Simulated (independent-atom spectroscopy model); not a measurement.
## KYbS₂: electron backscattering and penetration

Material: KYbS₂, density 4.643 g/cm³ (from a cell in the Crystallography Open Database). Simulated by single-scattering Monte Carlo in a thick homogeneous target (6000 tracks per energy, so values carry statistical noise): Dirac partial-wave elastic cross sections of free atoms and continuous slowing down by the Joy-Luo formula, without straggling or secondary electrons. Tracks are followed down to 3 % of the beam energy or 100 eV, whichever is larger.

Input settings:

```yaml
task: "sem"
elements: ["K", "Yb", "S"]
counts: [1, 1, 2]
density: 4.643   # g/cm^3
beam_energy: [2, 30, 50]   # keV
tilt: 0   # deg
```

Beam tilt 0° from the normal.

```
beam (keV)  backscatter coefficient  mean exit energy / beam energy  depth holding 99 % of tracks (nm)  median deposition depth (nm)  radius holding 90 % of exits (nm)
         2                     0.34                            0.70                                 64                            19                                 29
        30                     0.40                            0.73                               3900                          1200                               2200
        50                     0.38                            0.73                               9100                          2700                               5000
```

Run: 1.9 s of CPU time on 1 thread of Intel(R) Xeon(R) Processor @ 2.60GHz (shared host), peak memory 0.87 GiB.
